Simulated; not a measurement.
Fitting the PBEsol energy curve of TmSb

```cif
data_structure
_symmetry_space_group_name_H-M 'Fm-3m'
_symmetry_Int_Tables_number 225
_cell_length_a 6.1054
_cell_length_b 6.1054
_cell_length_c 6.1054
_cell_angle_alpha 90.000
_cell_angle_beta 90.000
_cell_angle_gamma 90.000
_cell_volume 227.58
loop_
_atom_site_label
_atom_site_type_symbol
_atom_site_symmetry_multiplicity
_atom_site_Wyckoff_symbol
_atom_site_fract_x
_atom_site_fract_y
_atom_site_fract_z
_atom_site_occupancy
Tm1 Tm 4 b 0.50000 0.00000 0.00000 1
Sb1 Sb 4 a 0.00000 0.00000 0.00000 1
```

The cell was scaled at fixed shape and fractions and run with an electronic-structure code, all-electron LAPW, scalar-relativistic; PBEsol, k mesh 8 × 8 × 8 on the cell of 2 atoms, fermi-dirac occupations of 0.05 eV, collinear spin, ferromagnetic start, no spin-orbit coupling. Energies are those that the program minimises, any entropy of the smearing included. For a metal such a mesh isn't converged to the digits shown. The magnetic state is the one that the start led to, which needn't be the lowest. Plain semilocal runs treat an open f shell poorly.

```csv
V (Å³/atom),energy over the lowest row (meV/atom)
26.7412,24.083
27.3101,11.623
27.8791,3.745
28.4480,?
29.0170,0.000
29.5860,3.367
30.1549,9.777
```

**Question.** Fit the third-order Birch-Murnaghan form, give V0, B0 and B′, and predict the energy left open.

**Answer.** With y = (V0/V)^(2/3), E = E0 + (9 V0 B0/16) [(y - 1)³ B′ + (y - 1)² (6 - 4y)]. Least squares through the rows shown give V0 = 28.7310 Å³/atom, E0 = -0.440 meV, B0 = 50.42 GPa (1 eV/Å³ = 160.218 GPa) and B′ = 4.15, with a largest miss of 0.001 meV. At V = 28.4480 the form with these constants gives 0.006 meV; the run gave 0.006 meV an atom.

The PBEsol equation of state behind this (2 atoms in its input) took 14 min of wall time on 2 threads of Arm Neoverse V2. The host was shared with other jobs. The program was a development build.
